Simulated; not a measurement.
Property card for Tl2S

Computed with an electronic-structure code, DFT PBE, scalar-relativistic, plane waves, PAW.

Plane waves to 420 eV, a k mesh through Γ of 9×9×6 on the computed 3-atom cell and Gaussian smearing (0.01 eV); no spin polarisation.

The structure is relaxed at this level of theory with its symmetry kept. Whether it is the stable form of this composition wasn't checked.

```
Tl S
1.0
     4.27946    0.00000    0.00000
    -2.13973    3.70612    0.00000
     0.00000    0.00000    6.36282
Tl S
2 1
Cartesian
  0.0000 2.4707 4.7218
  2.1397 1.2354 1.6410
  0.0000 0.0000 0.0000
```

Task: Formation energy from the elements' standard states (uncorrected)?

Result: -0.351 eV/atom.

Task: Kohn–Sham band gap?

Result: 0.12 eV.

Task: Löwdin character of the top 1 eV of the valence band?

Result: S 3p 60 %, Tl 6s 25 %, Tl 6p 13 %.

Task: Löwdin character of the lowest 1 eV of the conduction band?

Result: Tl 6p 76 %, Tl 6s 8 %, S 3s 7 %.

Task: Bader charges (e)?

Result: Tl (2 in the cell) 0.47, S (1 in the cell) -0.93.

Spin-orbit coupling is left out, which matters for the bands of heavy elements.

Cost: 1 run of about 0.58 core-minutes, on Arm Neoverse V2 (shared hosts).